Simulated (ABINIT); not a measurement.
The system is SnS.

```
Sn S
1.0
     0.00000    2.90000    2.90000
     2.90000    0.00000    2.90000
     2.90000    2.90000    0.00000
Sn S
1 1
Direct
  0.50000 0.50000 0.50000
  0.00000 0.00000 0.00000
```

Measurements of this composition are mostly on another form, of space group No. 62.

| Item | Value |
| --- | --- |
| Program | ABINIT 10.8.3 (patched build) |
| Task | relaxation of cell and atoms |
| Functional | PBEsol |
| Potentials or basis | PseudoDojo NC SR PBEsol v0.4.1 standard |
| Cutoff | 980 eV |
| k mesh | 6 × 6 × 6 |
| Occupations | fermi-dirac, width 0.05 eV |
| Spin | no spin polarisation |

At the start: pressure -2.1 GPa; volume 24.39 Å³/atom.

Question: Where does the relaxation end?

Answer: Over 4 steps the energy falls by 6.0 meV/atom and the volume is 23.51 Å³/atom (-3.6 %); space group Fm-3m (No. 225, to 0.05 Å).

The path:
| step | energy change (eV) | largest force (eV/Å) | pressure (GPa) | volume (Å³) |
| --- | --- | --- | --- | --- |
| 1 | 0.0000 | 0.0000 | -2.11 | 48.78 |
| 2 | -0.0038 | 0.0000 | -1.76 | 48.46 |
| 3 | -0.0119 | 0.0000 | 0.08 | 46.95 |
| 4 | -0.0119 | 0.0000 | 0.00 | 47.02 |

Final structure:
```cif
data_structure
_symmetry_space_group_name_H-M 'P 1'
_symmetry_Int_Tables_number 1
_cell_length_a 4.0514
_cell_length_b 4.0514
_cell_length_c 4.0514
_cell_angle_alpha 60.000
_cell_angle_beta 60.000
_cell_angle_gamma 60.000
_cell_volume 47.02
loop_
_atom_site_label
_atom_site_type_symbol
_atom_site_fract_x
_atom_site_fract_y
_atom_site_fract_z
_atom_site_occupancy
Sn1 Sn 0.50000 0.50000 0.50000 1
S1 S 0.00000 0.00000 0.00000 1
```

Time and hardware: the PBEsol cell relaxation behind this (2 atoms in its input) needed 1.9 min (wall time) on one thread of Arm Neoverse V2. The command was `abinit run.abi > log 2>&1`. The host was shared, so the time is rough.
